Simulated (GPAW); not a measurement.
# Ni3Se2 (R32) in GPAW: single point with PBE

Aim: the single point of Ni3Se2 with PBE.

Program: GPAW 26.7.0. These are calculated values, not measurements. Logs are shortened: lines on timing, memory, paths and dates and some standing lists are left out, and cuts for length are marked. The log counts tension as positive stress, the text compression.

## Step 1: The crystal as given

Symmetry: R32, No. 155, trigonal system. Conventional cell: a = 6.030 Å, b = 6.030 Å, c = 7.260 Å, α = 90.00°, β = 90.00°, γ = 120.00°. Se (site symmetry 3) has 6 Ni at 2.36 to 2.38 Å as nearest neighbours. Around Ni (site symmetry 2) lie 4 Se at 2.36 to 2.38 Å and 4 Ni at 2.57 to 2.61 Å.

## Step 2: Single point, PBE, collinear spin, ferromagnetic start

Contents of run.py:

```python
from ase import Atoms
from ase.dft.bandgap import bandgap
from ase.io import write
from ase.units import GPa
from gpaw import GPAW, PW

atoms = Atoms(['Se', 'Se', 'Ni', 'Ni', 'Ni'],
              cell=[[3.015090797, 1.7407634833, 2.4200351199],
                    [-3.015090797, 1.7407634833, 2.4200351199],
                    [0.0, -3.4815269665, 2.4200351199]],
              scaled_positions=[[0.75, 0.75, 0.75],
                                [0.25, 0.25, 0.25],
                                [0.25, 0.75, 0.5],
                                [0.75, 0.5, 0.25],
                                [0.5, 0.25, 0.75]],
              pbc=True)
atoms.set_initial_magnetic_moments([0.0, 0.0, 1.0, 1.0, 1.0])

calc = GPAW(mode=PW(600),
            xc='PBE',
            kpts={'size': (6, 6, 6), 'gamma': True},
            occupations={'name': 'methfessel-paxton', 'order': 0, 'width': 0.05},
            nbands=51,
            convergence={'density': 1e-05, 'energy': 1e-05},
            maxiter=150,
            txt='gpaw.txt')
atoms.calc = calc
energy = atoms.get_potential_energy()
forces = atoms.get_forces()
stress = atoms.get_stress()
calc.write('gs.gpw')
write('result.traj', atoms)
print(f'Energy: {energy:.6f} eV')
print('Forces (eV/A):')
print(forces.round(4))
print('Stress (GPa):', (stress / GPa).round(3))
print('Moments:', calc.get_magnetic_moments().round(3))
print('Fermi level:', round(calc.get_fermi_level(), 4), 'eV')
print(f'Gap: {bandgap(calc)[0]:.4f} eV, direct: {bandgap(calc, direct=True)[0]:.4f} eV')
```

Potentials or basis: GPAW PAW data sets (gpaw-data 1.2.1), pw.

On the command line:

```console
$ OMP_NUM_THREADS=1 python run.py
```

gpaw.txt:

```text
__  _  _
 | _ |_)|_||  |
 |__||  | ||/\| - 26.7.0

Input parameters:
  mode=PW(ecut=600.0),
  convergence={'density': 1e-05, 'energy': 1e-05},
  kpts=MonkhorstPack(size=(6, 6, 6), gamma=True),
  maxiter=150,
  nbands=51,
  occupations=Occupations(name='methfessel-paxton', order=0, width=0.05),
  xc=XC(name='PBE')

Diagonalizing LCAO Hamiltonian
Converting LCAO to pw mode

           Se

        Ni    Ni
            Ni

           Se

Atoms  # Å, Bohr magnetons
|   | symbol |         x |         y |        z |    initial magnetic moments |
|---|--------|-----------|-----------|----------|-----------------------------|
| 0 |     Se |  0.000000 |  0.000000 | 5.445079 | ( 0.0000,  0.0000,  0.0000) |
| 1 |     Se |  0.000000 |  0.000000 | 1.815026 | ( 0.0000,  0.0000,  0.0000) |
| 2 |     Ni | -1.507545 |  0.000000 | 3.630053 | ( 0.0000,  0.0000,  1.0000) |
| 3 |     Ni |  0.753773 |  1.305573 | 3.630053 | ( 0.0000,  0.0000,  1.0000) |
| 4 |     Ni |  0.753773 | -1.305573 | 3.630053 | ( 0.0000,  0.0000,  1.0000) |

Unit cell  # Å
| periodic |         x |         y |        z |  lengths |    angles |
|----------|-----------|-----------|----------|----------|-----------|
|      yes |  3.015091 |  1.740763 | 2.420035 | 4.240000 | 90.650000 |
|      yes | -3.015091 |  1.740763 | 2.420035 | 4.240000 | 90.650000 |
|      yes |  0.000000 | -3.481527 | 2.420035 | 4.240000 | 90.650000 |

Number of symmetries: 6
Symmetry operations  # r_c * U_cc + t_c -> r_c
|   | kind |            matrix            |
|---|------|------------------------------|
| 0 |  E   |  1, 0, 0,  0, 1, 0,  0, 0, 1 |
| 1 |  C3  |  0, 1, 0,  0, 0, 1,  1, 0, 0 |
| 2 |  C3  |  0, 0, 1,  1, 0, 0,  0, 1, 0 |
| 3 |  C2  |  0, 0,-1,  0,-1, 0, -1, 0, 0 |
| 4 |  C2  |  0,-1, 0, -1, 0, 0,  0, 0,-1 |
| 5 |  C2  | -1, 0, 0,  0, 0,-1,  0,-1, 0 |

BZ-sampling:
  Number of BZ points: 216
  Number of IBZ points: 32

  Monkhorst-Pack size: [6, 6, 6]
  Monkhorst-Pack shift: [0.08333333333333333, 0.08333333333333333, 0.08333333333333333]

K-points  # in reciprocal-cell coordinates
|     |                                coordinates |     weight |
|-----|--------------------------------------------|------------|
|   0 | (  0.00000000,   0.00000000,   0.00000000) | 0.00462963 |
|   1 | (  0.16666667,   0.00000000,  -0.16666667) | 0.02777778 |
|   2 | (  0.16666667,   0.00000000,   0.00000000) | 0.02777778 |
|   3 | (  0.16666667,   0.16666667,  -0.16666667) | 0.02777778 |
|   4 | (  0.16666667,   0.16666667,   0.00000000) | 0.02777778 |
|   5 | (  0.16666667,   0.16666667,   0.16666667) | 0.00925926 |
|   6 | (  0.33333333,  -0.16666667,  -0.16666667) | 0.02777778 |
|   7 | (  0.33333333,   0.00000000,  -0.33333333) | 0.02777778 |
|   8 | (  0.33333333,   0.00000000,  -0.16666667) | 0.05555556 |
|   9 | (  0.33333333,   0.00000000,   0.00000000) | 0.02777778 |
| ... |                                            |            |
|  31 | (  0.50000000,   0.50000000,   0.50000000) | 0.00462963 |

Plane wave coefficients: 2559
Cutoff: 600.0 eV

Spin-components: 2 (collinear spins)
Bands:           51
Projectors:      28
Spin-degeneracy: 1
Datatype:        complex128

Parallelization:
  kpt:    1
  domain: 1
  band:   1

Density:
  Valence electrons: 60.0
  Components: 2
  Grid points: [24 24 24]
  Charge: 0.0  # |e|

Potential:
  Grid points: [24 24 24]

species:
  Se:
    name:    Selenium
    Z:       34.0
    valence: 6
    core:    28
    charge:  0.0  # [|e|]
    compensation charges:
      type: gauss
      rc: 0.27  # [Å]
      lmax: 2
    cutoffs:
      filter: 1.77  # [Å]
      core: 2.67  # [Å]
    projectors
    | kind |    occ | energy [eV] | rcut [Å] |
    |------|--------|-------------|----------|
    |   4s |  2.000 |     -17.277 |    0.847 |
    |   4p |  4.000 |      -6.512 |    1.005 |
    |    s |        |       9.935 |    0.847 |
    |    p |        |      20.699 |    1.005 |
    |    d |        |       0.000 |    0.847 |

    Using partial waves for Se as LCAO basis

  Ni:
    name:    Nickel
    Z:       28.0
    valence: 16
    core:    12
    charge:  0.0  # [|e|]
    compensation charges:
      type: gauss
      rc: 0.36  # [Å]
      lmax: 2
    cutoffs:
      filter: 2.14  # [Å]
      core: 1.98  # [Å]
    projectors
    | kind |    occ | energy [eV] | rcut [Å] |
    |------|--------|-------------|----------|
    |   4s |  2.000 |      -5.642 |    1.164 |
    |   3p |  6.000 |     -71.394 |    1.207 |
    |   4p |  0.000 |      -1.226 |    1.207 |
    |   3d |  8.000 |      -8.875 |    1.138 |
    |    s |        |      21.570 |    1.164 |
    |    d |        |      18.337 |    1.138 |

    Using partial waves for Ni as LCAO basis

Reference energy: -256311.059603  # eV

eigensolver:
  PPCG
  Converge bands: occupied
  niter=2

density mixing:
  MSR1-Mixer
  Pratt-step length: 0.05
  Maximum mixing coefficient: 0.75
  Old densities: 10
  SVD Regularization: 0.005
  Good broyden scale: 1.0
  Trust region scale: 1.0
  Backstep threshold: 4.0
  History deletion threshold: 6.0
  Fourier metric: weight=20.0, sigma=0.015

occupation numbers:
  Methfessel-Paxton:
    width: 0.0500  # eV
    order: 0

poisson solver:
  ecut: 4800.0  # eV

xc functional:
  name: PBE with 2 nearest neighbor stencil

convergence criteria:
- Maximum integral of absolute [dens]ity change: 1e-05 electrons / valence electron
- Maximum [total energy] change in last 3 cyles: 1e-05 eV / valence electron
- Maximum integral of absolute [eigenst]ate change: 4e-08 eV^2 / valence electron
maximum number of iterations: 150

SCF iterations
|iter     | |      energy | eigst |  dens |  magmom |
|---------|-|-------------|-------|-------|---------|
|iter:   1| |  -31.841470 | +0.63 |       |  +3.0018|
|iter:   2| |  -30.664062 | -1.27 | -0.92 |  +2.8746|
|iter:   3| |  -29.694049 | -1.89 | -1.04 |  +2.3352|
|iter:   4| |  -29.808785 | -2.52 | -1.31 |  +1.6525|
|iter:   5| |  -29.954399 | -2.72 | -1.53 |  +0.7397|
|iter:   6| |  -30.003168 | -3.24 | -1.90 |  +0.0008|
|iter:   7| |  -30.001804 | -3.67 | -2.11 |  -0.0054|
|iter:   8| |  -30.002597 | -4.68 | -2.66 |  -0.0202|
|iter:   9| |  -30.002708 | -5.39 | -3.03 |  -0.0061|
|iter:  10| |  -30.002718c| -6.32 | -3.57 |  -0.0007|
|iter:  11| |  -30.002719c| -7.31 | -4.21 |  -0.0000|
|iter:  12| |  -30.002719c| -7.62c| -4.54 |  +0.0002|
|iter:  13| |  -30.002719c| -8.44c| -5.23c|  +0.0001|

Converged in 13 steps
Energy contributions relative to reference atoms: (reference = -256311.059603)

Energy contributions:
  Kinetic:          43.707110
  Coulomb:         -33.436428
  Zero:              0.206270
  External:          0.000000
  Xc:              -40.478690
  Entropy:          -0.001962
  Spinorbit:         0.000000
  ----------------------------
  Free energy:     -30.003700
  Extrapolated:    -30.002719

dipole moment: (-0.000000, -0.000000, 0.000059)  # |e|*Ang

Total magnetic moment: (0.000000, 0.000000, 0.000060)

Local magnetic moments
|        x |        y |        z |
|----------|----------|----------|
| 0.000000 | 0.000000 | 0.000010 |  # Se   0
| 0.000000 | 0.000000 | 0.000010 |  # Se   1
| 0.000000 | 0.000000 | 0.000006 |  # Ni   2
| 0.000000 | 0.000000 | 0.000006 |  # Ni   3
| 0.000000 | 0.000000 | 0.000006 |  # Ni   4

Fermi level: 7.978
Eigenvalues  # (at kpt = [0.000, 0.000, 0.000])
| band index |      eig [eV] | occ [0-1] |      eig [eV] | occ [0-1] |
|------------|---------------|-----------|---------------|-----------|
|          0 |       -55.730 |     1.000 |       -55.730 |     1.000 |
|        ... |               |           |               |           |
|         21 |         6.079 |     1.000 |         6.079 |     1.000 |
|         22 |         6.079 |     1.000 |         6.079 |     1.000 |
|         23 |         6.418 |     1.000 |         6.418 |     1.000 |
|         24 |         6.418 |     1.000 |         6.418 |     1.000 |
|         25 |         6.863 |     1.000 |         6.863 |     1.000 |
|         26 |         7.021 |     1.000 |         7.021 |     1.000 |
[... 8 lines left out ...]
|         35 |        15.483 |     0.000 |        15.483 |     0.000 |
|         36 |        15.589 |     0.000 |        15.589 |     0.000 |
|        ... |               |           |               |           |
|         50 |        26.132 |     0.000 |        26.132 |     0.000 |

No gap
No difference between direct/indirect transitions

Forces  # eV/Ang
|        x |        y |        z |
|----------|----------|----------|
| -0.00000 |  0.00000 |  0.62238 |  # Se   0
|  0.00000 | -0.00000 | -0.62238 |  # Se   1
| -0.13744 |  0.00000 |  0.00000 |  # Ni   2
|  0.06872 |  0.11903 |  0.00000 |  # Ni   3
|  0.06872 | -0.11903 | -0.00000 |  # Ni   4

Stress tensor  # eV/Ang^3
|         x |         y |         z |
|-----------|-----------|-----------|
| -0.013054 | -0.000000 | -0.000000 |
| -0.000000 | -0.013054 |  0.000000 |
| -0.000000 |  0.000000 | -0.025005 |

# Writing to gs.gpw (mode='')
```

Wall time 3.2 min (1 thread of Arm Neoverse V1, shared host); peak memory 0.31 GiB.

What came out:

| Item | Value |
| --- | --- |
| Free energy | -30.0037 eV |
| Pressure | 2.7 GPa |
| Largest force | 0.622 eV/Å |
| Band gap on the k mesh | none (metal or under the smearing width) |
| Net moment | 0.00 μB per cell |

Forces in eV/Å, atoms in the order of the input:
```
Se   0.000  0.000  0.622
Se   0.000  0.000 -0.622
Ni  -0.137  0.000  0.000
Ni   0.069  0.119  0.000
Ni   0.069 -0.119  0.000
```

Caveat: the stock nickel data set gives pressures a few GPa off other programs; the run has no moments, though such compounds are often magnetic; a magnetic state may lie lower; the cell's inner coordinates are idealised or old, which leaves forces on the atoms.
